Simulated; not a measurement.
Write an ASE script for the program that does the following.

```yaml
Task: phonons
Functional: PBEsol
Potentials_or_basis: PseudoDojo PBEsol stringent
Cutoff: 980 eV
Density_cutoff: 3918 eV
k_mesh: 6 × 6 × 6
Occupations: fixed
Spin: no spin polarisation
Driver: chain
q_mesh: 2 × 2 × 2
Path: "[[\"G\", \"X\", \"M\", \"G\", \"R\", \"X\"], [\"M\", \"R\"]]"
Points_for_each_segment_of_the_path: 8
```

The structure of CsH lies in CsH.cif:

```cif
data_CsH
_cell_length_a 3.81840854
_cell_length_b 3.81840854
_cell_length_c 3.81840854
_cell_angle_alpha 90.00000000
_cell_angle_beta 90.00000000
_cell_angle_gamma 90.00000000
_space_group_name_H-M_alt 'Pm-3m'
_space_group_name_Hall '-P 4 2 3'
_space_group_IT_number 221
loop_
_space_group_symop_operation_xyz
'x,y,z'
'-x,-y,-z'
'-y,x,z'
'y,-x,-z'
'-x,-y,z'
'x,y,-z'
'y,-x,z'
'-y,x,-z'
'x,-y,-z'
'-x,y,z'
'-y,-x,-z'
'y,x,z'
'-x,y,-z'
'x,-y,z'
'y,x,-z'
'-y,-x,z'
'z,x,y'
'-z,-x,-y'
'z,-y,x'
'-z,y,-x'
'z,-x,-y'
'-z,x,y'
'z,y,-x'
'-z,-y,x'
'-z,x,-y'
'z,-x,y'
'-z,-y,-x'
'z,y,x'
'-z,-x,y'
'z,x,-y'
'-z,y,x'
'z,-y,-x'
'y,z,x'
'-y,-z,-x'
'x,z,-y'
'-x,-z,y'
'-y,z,-x'
'y,-z,x'
'-x,z,y'
'x,-z,-y'
'-y,-z,x'
'y,z,-x'
'-x,-z,-y'
'x,z,y'
'y,-z,-x'
'-y,z,x'
'x,-z,y'
'-x,z,-y'
loop_
_atom_site_label
_atom_site_type_symbol
_atom_site_symmetry_multiplicity
_atom_site_Wyckoff_symbol
_atom_site_fract_x
_atom_site_fract_y
_atom_site_fract_z
_atom_site_occupancy
Cs1 Cs 1 a 0.0000000000 0.0000000000 0.0000000000 1
H1 H 1 b 0.5000000000 0.5000000000 0.5000000000 1
```

The cell comes from a database or a generator and needn't be the stable form of this composition.

One way to write it, as run:

run.py

```python
import json

import ase.io
import numpy as np

import dft as az

atoms = ase.io.read("CsH.cif")
atoms.info.pop("occupancy", None)

calculation = (
    az.Crystal.from_ase(atoms)
    .calculation()
    .kpoints(6, 6, 6)
    .functional("pbesol")
    .pseudopotentials(kind="nc", accuracy="stringent", xc_functional="pbesol")
    .occupations(method="fixed")
    .phonons(method="dfpt", mesh=(2, 2, 2), temperatures=(0.0, 1000.0, 100.0), dielectric=True,
        rigid_motions="translations", path=(((0.0, 0.0, 0.0), (0.0, 0.5, 0.0), (0.5, 0.5, 0.0), (0.0, 0.0, 0.0),
        (0.5, 0.5, 0.5), (0.0, 0.5, 0.0)), ((0.5, 0.5, 0.0), (0.5, 0.5, 0.5))), intervals=8)
)
outcome = calculation.run(threads=2, events_out="events.jsonl")

report = outcome.report
for line in open("events.jsonl"):
    event = json.loads(line)
    if event["event"] == "scf_iter":
        d = event["data"]
        print(f"SCF {d['iter']:3d}  HF = {d['harris_foulkes_ev']:.6f} eV  dr2 = {d['dr2_ev']:.2e} eV")
    elif event["event"] in ("relax_step", "md_step"):
        d = event["data"]
        print(f"{event['event']} {d['step']:3d}  E = {d['lagrangian_ev']:.6f} eV")
np.set_printoptions(precision=5, suppress=True, linewidth=110)
print("converged:", report["converged"], "after", report["n_iterations"], "iterations")
print(f"free energy {report['free_energy_ev']:.6f} eV, Fermi level {report['fermi_energy_ev']:.4f} eV")
for key in ("band_edges_ev", "magnetization_mub", "site_moments_mub", "site_moments_nc_mub", "forces_ev_ang",
                "stress_gpa", "kpoints_frac", "eigenvalues_ev"):
    if report.get(key) is not None:
        print(key, np.array(report[key]), sep="\n")
```

Potentials or basis: PseudoDojo PBEsol stringent.

Launch:

```sh
$ python run.py
```

It gave:

The band gap on the k mesh is 2.45 eV, indirect (least direct gap 2.58 eV), the electronic dielectric tensor (diagonal) is 3.77 and the born charges (mean of the diagonal) is Cs +1.16; H -1.16 e. The highest phonon frequency, LO-TO splitting left out is 653 cm⁻¹ and the static dielectric tensor (diagonal) is 17.51.

Caveat: spin-orbit coupling is left out, which moves the levels of the heavy elements; the q mesh is small, so phonon branches between its points and thermal values are rough.

Wall time 42 s on 2 threads of Arm Neoverse V2, on a shared host, peak memory 0.79 GiB.
